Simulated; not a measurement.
Crystal: CuTe.

```xyz
4
Lattice="3.1550 0.0000 0.0000 0.0000 4.0920 0.0000 0.0000 0.0000 6.9560" Properties=species:S:1:pos:R:3 pbc="T T T"
Te    1.5775    2.0460    5.4166
Te    0.0000    0.0000    1.5394
Cu    1.5775    0.0000    3.8070
Cu    0.0000    2.0460    3.1490
```

Base run:

| Quantity | Value |
| --- | --- |
| Program | unnamed code |
| Functional | PBEsol |
| Potentials or basis | all-electron LAPW, scalar-relativistic |
| Cutoff | 269 eV (chosen from the basis error) |
| Basis error allowed | 0.002 eV/atom |
| k mesh | 8 × 7 × 4 |
| Occupations | fermi-dirac, width 0.05 eV |
| Spin | no spin polarisation |
| Hubbard terms | Cu d U = 2 eV |

Its results: band gap on the k mesh none (metal or under the smearing width); pressure -2.5 GPa; largest force 0.213 eV/Å.

Problem. The run is repeated on the same cell with these changes: hubbard terms from Cu d U = 2 eV to Cu d U = 6 eV. What comes out?

Solution. Band gap on the k mesh none (metal or under the smearing width); pressure -1.7 GPa; largest force 0.126 eV/Å.

Caveats: U is the effective U less J, on atomic orbitals that reach past the spheres; this functional lacks dispersion, which binds the layers, so the pressure and a relaxed spacing across them are unreliable; U without spin polarisation on a metal has little footing; the U is typed as a test and isn't derived for this compound.

Timing: of two timed runs behind this (inputs of 4 atoms), the shorter needed 89 s of wall time and the longer 94 s, on 2 threads of Intel Xeon at 2.5 GHz (Skylake/Cascade Lake). Launch command: `dft run input.yaml --threads 2 --pin off --max-ram 8192MiB --backend cpu --events-out ev --progress --plain --runs-dir out`. The hosts were shared, so the times are rough. The program was a development build.
